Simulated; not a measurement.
# TaSe2: equation of state with PBE+D4

The system is TaSe2.

```
Ta Se
1.0
     3.50985    0.00000    0.00000
    -1.75492    3.03962    0.00000
     0.00000    0.00000    6.59960
Ta Se
1 2
Cartesian
  0.0000 0.0000 0.0000
  0.0000 2.0264 1.6275
  1.7549 1.0132 4.9721
```

The cell is a database's computed one.

* Program: an electronic-structure code
* Task: equation of state
* Functional: PBE
* Dispersion: D4
* Potentials or basis: built-in PAW
* Cutoff: 420 eV
* Density cutoff: 1680 eV
* k mesh: 9 × 9 × 4
* Occupations: fermi-dirac, width 0.05 eV
* Spin: no spin polarisation

| Quantity | Value |
| --- | --- |
| Equilibrium volume | 23.24 Å³/atom |
| Bulk modulus at fixed shape and positions | 105 GPa |
| Pressure derivative of the bulk modulus | 4.2 |

Energy against volume, from the lowest point:
```csv
volume (Å³/atom),energy (meV/atom)
22.061,20.69
22.531,6.79
23.000,0.12
23.469,0.00
23.939,5.76
24.408,16.83
24.878,32.67
```

All runs of the series together: 16 s on 2 threads of Arm Neoverse V2, on a shared host.

Caveat: the cell was scaled at fixed shape and fractional positions, which overstates the stiffness of a crystal with free parameters, most of all of layers and chains. Spin-orbit coupling is left out, which matters for the levels of Ta.
